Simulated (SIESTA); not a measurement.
The system is TePd.

```xyz
4
Lattice="4.1521 0.0000 0.0000 -2.0760 3.5958 0.0000 0.0000 0.0000 5.6719" Properties=species:S:1:pos:R:3 pbc="T T T"
Te    2.0761    1.1986    4.2539
Te    0.0000    2.3972    1.4180
Pd    0.0000    0.0000    2.8359
Pd    0.0000    0.0000    0.0000
```

```yaml
Program: SIESTA 5.4.2
Task: single point
Functional: PBEsol
Potentials_or_basis: PseudoDojo 0.4 standard (PBEsol files)
Basis: DZP (energy shift 0.003 Ry; two zetas on semicore shells)
Grid_cutoff: 800 Ry
Energy_shift: 0.003 Ry
k_mesh: 7 × 7 × 5
Occupations: fermi-dirac, width 0.05 eV
Spin: no spin polarisation
```

On this cell: pressure 1.7 GPa; largest force under 0.003 eV/Å; band gap on the k mesh none (metal or under the smearing width).

The same run follows on a disturbed copy (atoms moved at random, drawn with an rms of 0.05 Å):

```
Te Pd
1.0
     4.15210    0.00000    0.00000
    -2.07605    3.59582    0.00000
     0.00000    0.00000    5.67190
Te Pd
2 2
Direct
  0.66944 0.33727 0.74893
  0.33547 0.66746 0.24351
  0.01528 0.01172 0.50876
  0.98641 0.00465 0.00052
```

Problem. What does the disturbed cell give?

Solution. The energy (extrapolated to zero smearing) moves by +8.2 meV/atom; pressure 1.9 GPa; largest force 0.538 eV/Å; band gap on the k mesh none (metal or under the smearing width).

Forces on the atoms (eV/Å):
```
Te  -0.054  0.101  0.055
Te  -0.176  0.111  0.296
Pd  -0.092 -0.152 -0.507
Pd   0.321 -0.060  0.156
```

Stress tensor (GPa, compression positive):
```
 2.29  0.25  0.04
 0.25  2.17 -0.04
 0.04 -0.04  1.28
```

Caveats: the basis of atomic orbitals isn't converged, which shifts pressures, moduli and gaps.

Run times: two timed runs behind this (PBEsol single point; inputs of 4 atoms) took 77 s of wall time each, on one thread of Arm Neoverse V2. Launch command: `siesta TePd.fdf > TePd.out 2>&1`. The hosts were shared with other jobs.
